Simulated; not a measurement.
# Varying the input for Ca

All trials start from this input:

```yaml
crystal:
  lattice:
    - [0.0, 2.7884079385, 2.7884079385]
    - [2.7884079385, 0.0, 2.7884079385]
    - [2.7884079385, 2.7884079385, 0.0]
  atoms:
    - { symbol: Ca, position: [0.0, 0.0, 0.0] }
basis:
  ecutwfc: 420
kpoints:
  mp_grid: { grid: [8, 8, 8] }
hamiltonian:
  xc: pbe
scf:
  occupations: { method: gaussian, width: 0.1 }
output:
  forces: true
  stress: true
  eigenvalues: true
```

Command:

```bash
dft run input.yaml --threads 1 --pin off --max-ram 1331MiB --backend cpu --events-out ev --progress --plain --runs-dir out
```

The run converges in 6 SCF iterations on 29 irreducible k-points: pressure -0.47 GPa, no gap.

Settings here are deliberately varied, not converged. Each trial's input is given as a difference from the reference's; energies are extrapolated to zero smearing where there is one, and pressure is positive in compression.

**Question.** Trial 1 (strained):

```diff
 crystal:
   lattice:
-    - [0.0, 2.7884079385, 2.7884079385]
-    - [2.7884079385, 0.0, 2.7884079385]
-    - [2.7884079385, 2.7884079385, 0.0]
+    - [0.0007744159, 2.747925638, 2.8104971013]
+    - [2.8060652719, 0.0119901891, 2.7992813281]
+    - [2.8101588796, 2.7408034725, 0.0078965814]
 scf:
+  mixing: { algorithm: anderson, ndim: 2 }
+  initial_density: { chi_scale: 0, normalization: atom }
+  max_iter: 95
```

How does this run end?

**Answer.** The run converges in 11 SCF iterations on 260 irreducible k-points: energy 0.52 meV per atom below the reference, pressure -0.36 GPa, no gap.

**Question.** Trial 2 (volume scaled):

```diff
 crystal:
   lattice:
-    - [0.0, 2.7884079385, 2.7884079385]
-    - [2.7884079385, 0.0, 2.7884079385]
-    - [2.7884079385, 2.7884079385, 0.0]
+    - [0.0, 2.8430964882, 2.8430964882]
+    - [2.8430964882, 0.0, 2.8430964882]
+    - [2.8430964882, 2.8430964882, 0.0]
 scf:
+  eigensolver: { real_solve: false }
+  max_iter: 57
 output:
+  populations: true
+magnetization:
+  spin_polarized: true
+  initial_magnetization: 4.0
```

What happens?

**Answer.** The run converges in 20 SCF iterations on 29 irreducible k-points: energy 14.9 meV per atom above the reference, pressure -1.29 GPa, no gap, cell moment 0.00 μB. It warns that the starting moments were lost.

**Question.** Trial 3:

```diff
 basis:
-  ecutwfc: 420
+  ecutwfc: 520
+  ecutrho_ratio: 3
 kpoints:
-  mp_grid: { grid: [8, 8, 8] }
+  mp_grid: { grid: [2, 2, 2] }
 hamiltonian:
+  dispersion: none
 scf:
-  occupations: { method: gaussian, width: 0.1 }
+  occupations: { method: tetrahedron }
 output:
+  bader: true
```

How does this run end?

**Answer.** The run converges in 6 SCF iterations on 3 irreducible k-points: pressure -3.72 GPa, gap on the sampled k-points 0.20 eV (the reference is a metal, so it comes from the sampling or the changed settings). It warns that the printed bands weren't solved further after the SCF; that the density cutoff lies under the recommended one; that forces and stress under tetrahedra may miss the energy's slope.

**Question.** Trial 4:

```diff
 kpoints:
-  mp_grid: { grid: [8, 8, 8] }
+  mp_grid: { grid: [4, 6, 3] }
+  band_path: { path: [[0, 0, 0], [0.5, 0, 0], [0.5, 0.5, 0.5]], npoints: 8 }
```

How does this run end?

**Answer.** The run converges in 6 SCF iterations on 38 irreducible k-points: energy 6.90 meV per atom above the reference, pressure -0.43 GPa, no gap. It warns that the mesh lowers the symmetry.

**Question.** Trial 5:

```diff
 crystal:
   atoms:
-    - { symbol: Ca, position: [0.0, 0.0, 0.0] }
+    - { symbol: Ca, position: [0.0, 0.0, 0.0], spin: 5.0 }
 basis:
-  ecutwfc: 420
+  ecutwfc: 570
 kpoints:
-  mp_grid: { grid: [8, 8, 8] }
+  mp_grid: { grid: [2, 2, 2], shift: [0.5, 0.5, 0.5] }
 hamiltonian:
-  xc: pbe
+  xc: pbesol
 scf:
-  occupations: { method: gaussian, width: 0.1 }
+  occupations: { method: methfessel_paxton, width: 0.34 }
+  lower_state_search: "off"
+  mixing: { preconditioner: kerker_dos }
+  max_iter: 93
 output:
+  populations: true
+  dos: { projected: true }
+magnetization:
+  spin_polarized: true
```

How does this run end?

**Answer.** The run converges in 16 SCF iterations on 2 irreducible k-points: pressure -0.59 GPa, cell moment 0.00 μB. It warns that the starting moments were lost; that the state wasn't tested for a lower one; that the mesh lowers the symmetry.

**Question.** Trial 6:

```diff
 crystal:
   atoms:
-    - { symbol: Ca, position: [0.0, 0.0, 0.0] }
+    - { symbol: Ca, position: [-0.0358627583, 0.0358627583, 0.0358627583], spin: 4.0 }
 scf:
-  occupations: { method: gaussian, width: 0.1 }
+  occupations: { method: methfessel_paxton, width: "0.02 Ry" }
+  lower_state_search: "off"
+  max_iter: 88
 output:
+  populations: true
+magnetization:
+  spin_polarized: true
+md:
+  n_steps: 4
+  timestep: 1.0
+  ensemble: nvt_langevin
```

What does the program give?

**Answer.** The program refuses the input:

```text
Error: invalid value for `md.temperature`: is required — the nvt_* ensembles, npt_langevin and the maxwell_boltzmann velocity draw need a target temperature in K
```

Next try, with these keys changed back:

```diff
-md:
-  n_steps: 4
-  timestep: 1.0
-  ensemble: nvt_langevin
```

The run converges in 16 SCF iterations on 29 irreducible k-points: energy 2.61 meV per atom below the reference, pressure -0.46 GPa, no gap, cell moment 0.00 μB. It warns that the starting moments were lost; that the state wasn't tested for a lower one.

Wall times, where recorded: PBEsol single point, 2.2 s; PBE single point (6 runs), 1.3 to 14 s each. They ran on one thread (processor not recorded). This isn't a like-for-like benchmark. The program was a development build.
